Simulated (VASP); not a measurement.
**SmS under changes of volume**

One of the cells (25.920 Å³/atom); the others are scaled copies at fixed shape and fractional positions:

```
CELL_PARAMETERS angstrom
0.00000 2.95947 2.95947
2.95947 0.00000 2.95947
2.95947 2.95947 0.00000
ATOMIC_POSITIONS crystal
Sm 0.50000 0.50000 0.50000
S 0.00000 0.00000 0.00000
```

| Quantity | Value |
| --- | --- |
| Program | VASP 6.6.1 |
| Functional | PBEsol |
| Potentials or basis | VASP PAW PBE potentials, release 64 (Sm, S) |
| Cutoff | 520 eV |
| k mesh | 8 × 8 × 8 |
| Occupations | fermi-dirac, width 0.05 eV |
| Spin | collinear spin, ferromagnetic start |
| Starting moments | [5.0, 0.0] μB |

| volume (Å³/atom) | energy over the lowest point (meV/atom) | pressure (GPa) | moment (μB per cell) |
| --- | --- | --- | --- |
| 23.887 | 0.00 | -2.2 | 5.88 |
| 24.396 | ? | ? | ? |
| 24.904 | 21.16 | -4.3 | 5.90 |
| 25.920 | 53.92 | -5.9 | 5.94 |
| 26.429 | 73.78 | -6.6 | 5.95 |
| 26.937 | 95.71 | -7.2 | 5.96 |

Problem. What does the run at 24.396 Å³/atom give?

Solution. Energy over the lowest point 8.91 meV/atom; pressure -3.3 GPa; moment 5.89 μB per cell.

Worked out: A Birch-Murnaghan fit of order 3 (a polynomial in V^(-2/3)) to the other rows has no minimum within the range. It gives 8.96 meV/atom at 24.396 Å³/atom, against the run's 8.91, and -dE/dV = -3.4 GPa, against -3.3. A straight line through the other rows of the moment, of slope 0.0278 μB per Å³/atom, gives 5.89 μB, against the run's 5.89.

Energies are extrapolated to zero smearing.

Caveats: the magnetic or orbital state may not be the lowest; the PAW data sets were made with another functional, which shifts forces and pressure a little; without U or exact exchange the f levels are misplaced, which can close gaps and shift moments and volumes.

Time and hardware: 6 timed runs behind this (PBEsol equation of state; inputs of 2 atoms) took 2 to 2.8 min of wall time each (median 2.2 min), on one MPI rank of Intel Xeon Platinum 8488C (Sapphire Rapids). Launch command: `mpirun -np 1 vasp_std > vasp.out`. The hosts were shared with other jobs.
